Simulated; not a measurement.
## LaN: the effect of functional

LaN:

```
La N
1.0
     4.45848    0.00000    0.00000
     0.00000    4.45848    0.00000
     0.00000    0.00000    3.75611
La N
2 2
Direct
  0.00000 0.50000 0.73851
  0.50000 0.00000 0.26149
  0.00000 0.00000 0.00000
  0.50000 0.50000 0.00000
```

The cell comes from a database or a generator and needn't be the stable form of this composition.

Alike in all runs:

```yaml
Program: an electronic-structure code
Task: band structure
Potentials_or_basis: all-electron LAPW, scalar-relativistic
Cutoff: 232 eV (chosen from the basis error)
Basis_error_allowed: 0.002 eV/atom
k_mesh: 6 × 6 × 7
Occupations: fermi-dirac, width 0.05 eV
Spin: no spin polarisation
```

| functional | gap on the mesh (eV) | pressure (GPa) | largest force (eV/Å) |
| --- | --- | --- | --- |
| LDA | 1.62 | -6.6 | 0.24 |
| PBEsol | ? | ? | ? |
| r2SCAN | 2.01 | -0.9 | 0.02 |

Q: What does the run with functional PBEsol give?

A: gap on the mesh 1.63 eV; pressure -4.1 GPa; largest force 0.14 eV/Å.

Caveats: spin-orbit coupling is left out, which moves the levels of the heavy elements.

Runs at the PBE level aren't shown here.

Wall-clock times with 4 atoms in the input: LDA band structure, 11 s; PBEsol band structure, 12 s; r2SCAN band structure, 13 s. They ran on 4 threads of AMD EPYC 7B13 (Zen 3). Each time covers all that its run computed. The hosts were shared with other jobs. The program was a development build.
